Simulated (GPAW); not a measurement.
Runs of GPAW 26.7.0 on BN. It takes space group P6_3mc (No. 186, hexagonal). Conventional cell: a = 2.554 Å, b = 2.554 Å, c = 4.227 Å, α = 90.00°, β = 90.00°, γ = 120.00°. Around N (site symmetry 3m) lie 4 B at 1.57 to 1.58 Å. Around B (site symmetry 3m) lie 4 N at 1.57 to 1.58 Å. Measurements of this composition are mostly on another form, of space group No. 194.

| task | level | potentials or basis | cell | k mesh | cutoff (eV) | smearing | maxiter | optimizer | fmax | max steps | target pressure | mesh quality | gap on the mesh (eV) | pressure (GPa) | largest force (eV/Å) |
| --- | --- | --- | --- | --- | --- | --- | --- | --- | --- | --- | --- | --- | --- | --- | --- |
| relaxation of cell and atoms | PBEsol | PAW data sets generated in the run's folder for this functional, pw | relaxed to 5 GPa | 9 × 9 × 5 | 800 | fermi-dirac 0.05 eV | 150 | BFGS | 0.02 eV/Å | 60 | 5 GPa | not flagged | 4.92 | 5.0 | 0.01 |
| single point | PBE | GPAW PAW data sets (gpaw-data 1.2.1), pw | strain = -0.01 | 9 × 9 × 5 | 800 | fermi-dirac 0.05 eV | 150 | - | - | - | - | not flagged | 5.17 | (c) | 0.05 |
| relaxation of cell and atoms | PBEsol | PAW data sets generated in the run's folder for this functional, pw | relaxed to 20 GPa | 9 × 9 × 5 | 800 | fermi-dirac 0.05 eV | 150 | BFGS | 0.02 eV/Å | 60 | 20 GPa | not flagged | 4.84 | 19.9 | 0.01 |
| band structure | r2SCAN | GPAW PAW data sets (gpaw-data 1.2.1), pw | as given | 10 × 10 × 5 | 800 | fermi-dirac 0.05 eV | 150 | - | - | - | - | not flagged | (b) | -5.9 | 0.03 |
| relaxation of cell and atoms | PBEsol | PAW data sets generated in the run's folder for this functional, pw | relaxed | 9 × 9 × 5 | 800 | fermi-dirac 0.05 eV | 150 | BFGS | 0.02 eV/Å | 60 | - | not flagged | 4.96 | 0.1 | 0.02 |
| relaxation of cell and atoms | PBEsol | PAW data sets generated in the run's folder for this functional, pw | relaxed to 2 GPa | 9 × 9 × 5 | 800 | fermi-dirac 0.05 eV | 150 | BFGS | 0.02 eV/Å | 60 | 2 GPa | not flagged | 4.94 | 2.0 | 0.01 |
| single point | PBE | GPAW PAW data sets (gpaw-data 1.2.1), pw | as given | 10 × 10 × 5 | 600 | fermi-dirac 0.05 eV | 120 | - | - | - | - | not flagged | (a) | -12.2 | 0.02 |
| relaxation of cell and atoms | PBEsol | PAW data sets generated in the run's folder for this functional, pw | relaxed to 10 GPa | 9 × 9 × 5 | 800 | fermi-dirac 0.05 eV | 150 | BFGS | 0.02 eV/Å | 60 | 10 GPa | not flagged | 4.90 | 10.0 | 0.01 |
| relaxation of cell and atoms | PBEsol | PAW data sets generated in the run's folder for this functional, pw | relaxed to 30 GPa | 9 × 9 × 5 | 800 | fermi-dirac 0.05 eV | 150 | BFGS | 0.02 eV/Å | 60 | 30 GPa | not flagged | 4.79 | 29.9 | 0.01 |
| single point | TB-mBJ | GPAW PAW data sets for LDA (gpaw-data 1.2.1), pw | as given | 10 × 10 × 6 | 800 | fermi-dirac 0.05 eV | 150 | - | - | - | - | not flagged | 6.95 | - | - |

Alike in all rows: no spin polarisation.

Question: Fill in the values left out.

Answer: (a) 5.38; (b) 5.94; (c) -1.2.

Caveats: an odd mesh through Γ misses points on the zone boundary, where band edges often lie (some runs); the real-space grid changes only in steps as the cell moves (some runs); the PAW data sets were made with another functional, which shifts forces and pressure a little (some runs); the density grid can change from cell to cell, which puts small steps into energies and stress (some runs); the mesh misses the band edges, which the band path finds closer together (some runs); the cutoff is short for stress and forces, so pressures can be off by a GPa or more (some runs); a model potential gives levels but no total energy (some runs).

Wall times with 4 atoms in the input: PBE single point (2 runs), 12 to 66 s each; PBEsol cell relaxation (6 runs), 2.3 to 3.4 min each; r2SCAN band structure, 4.6 min; TB-mBJ single point, 6.6 min. They ran on one thread of various Intel Xeon processors. The times give a sense of scale, and aren't a controlled comparison. The hosts were shared, so the times are rough.
